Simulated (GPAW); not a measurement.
Sr:

```
CELL_PARAMETERS angstrom
0.00000 3.04235 3.04235
3.04235 0.00000 3.04235
3.04235 3.04235 0.00000
ATOMIC_POSITIONS crystal
Sr 0.00000 0.00000 0.00000
```

* Program: GPAW 26.7.0
* Task: relaxation of cell and atoms
* Functional: PBEsol
* Potentials or basis: PAW data sets generated in the run's folder for this functional
* Cutoff: 600 eV
* Basis: pw
* k mesh: 8 × 8 × 8
* Occupations: fermi-dirac, width 0.05 eV
* Spin: no spin polarisation

At the start: pressure -0.9 GPa; volume 56.32 Å³/atom.

How do energy, volume and symmetry change on relaxing?

Over 3 steps the energy falls by 12.4 meV/atom and the volume is 51.89 Å³/atom (-7.9 %); space group Fm-3m (No. 225, to 0.05 Å).

The path:
| step | energy change (eV) | largest force (eV/Å) | pressure (GPa) | volume (Å³) |
| --- | --- | --- | --- | --- |
| 1 | 0.0000 | 0.0000 | -0.85 | 56.32 |
| 2 | -0.0036 | 0.0000 | -0.73 | 55.60 |
| 3 | -0.0124 | 0.0000 | 0.05 | 51.89 |

Final structure:
```
Sr
1.0
     0.00000    2.96033    2.96033
     2.96033    0.00000    2.96033
     2.96033    2.96033    0.00000
Sr
1
Direct
  0.00000 0.00000 0.00000
```

Caveat: the real-space grid changes only in steps as the cell moves.

The PBEsol cell relaxation behind this took 31 s of wall time on one thread of Intel Xeon Platinum 8375C (Ice Lake). The host was shared, so the time is rough.
